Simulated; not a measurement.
**MgTe: the cell at several levels of theory**

How does the equilibrium cell of MgTe built on the database structure prototype depend on the functional? It is relaxed with PBE, r2SCAN, PBEsol, LDA and HSE06.

The runs shown are made with an electronic-structure code. PAW datasets, plane waves, zero pressure. Spin-unpolarised throughout; all numbers are computed.

### 1 Starting point

It is cubic, Fm-3m (No. 225); conventional cell a = 5.945 Å, 26.26 Å³ an atom. Mg has 6 Te at 2.97 Å; Te has 6 Mg at 2.97 Å.

The structure in full:

```cif
data_structure
_symmetry_space_group_name_H-M 'Fm-3m'
_symmetry_Int_Tables_number 225
_cell_length_a 5.9448
_cell_length_b 5.9448
_cell_length_c 5.9448
_cell_angle_alpha 90.000
_cell_angle_beta 90.000
_cell_angle_gamma 90.000
_cell_volume 210.09
loop_
_atom_site_label
_atom_site_type_symbol
_atom_site_symmetry_multiplicity
_atom_site_Wyckoff_symbol
_atom_site_fract_x
_atom_site_fract_y
_atom_site_fract_z
_atom_site_occupancy
Mg1 Mg 4 a 0.00000 0.00000 0.00000 1
Te1 Te 4 b 0.50000 0.00000 0.00000 1
```

### 2 PBE: cell and atoms

File input.yaml:

```yaml
crystal:
  lattice:
    - [0.0, 2.97239522, 2.97239522]
    - [2.97239522, 0.0, 2.97239522]
    - [2.97239522, 2.97239522, 0.0]
  atoms:
    - { symbol: Mg, position: [0.0, 0.0, 0.0] }
    - { symbol: Te, position: [0.5, 0.5, 0.5] }
kpoints:
  mp_grid: { grid: [6, 6, 6] }
hamiltonian:
  xc: pbe
scf:
  occupations: { method: fermi_dirac, width: 0.02 }
relax:
  f_tol: 0.005
  cell: {}
```

Launch:

```
> dft run input.yaml --threads 2 --pin off --max-ram 2211MiB --backend cpu --events-out ev --progress --plain --runs-dir out
```

Further steps of the session: r2SCAN: cell and atoms; PBEsol: cell and atoms; LDA: cell and atoms; Relaxation with HSE06.

Q: Predict the outcome of this session. Wanted: for each run, a; volume; space group; SCF geometries.

The runs gave:

| level | a (Å) | volume (Å³/atom) | space group | SCF geometries |
| --- | --- | --- | --- | --- |
| PBE | 5.977 | 26.695 | Fm-3m | 4 |
| r2SCAN | 5.951 | 26.342 | Fm-3m | 4 |
| PBEsol | 5.909 | 25.788 | Fm-3m | 4 |
| LDA | 5.848 | 25.001 | Fm-3m | 5 |
| HSE06 | 5.946 | 26.272 | Fm-3m | 3 |

In words: From the start to the first minimum the volume moved by +1.6 %. LDA gives the smallest cell and PBE the largest; they differ by 6.8 % in volume, a mean of 2.2 % in length. The meshes differ: PBE 6×6×6, r2SCAN 6×6×6, PBEsol 6×6×6, LDA 6×6×6, HSE06 4×4×4.

Wall-clock times with 2 atoms in the input: PBE relaxation, 3.1 s; PBEsol relaxation, 3.2 s; LDA relaxation, 3.5 s; r2SCAN relaxation, 8.7 s; HSE06 relaxation, 32 s. They ran on 2 threads of Arm Neoverse N1. Each time covers all that its run computed. The hosts were shared with other jobs. The program was a development build.
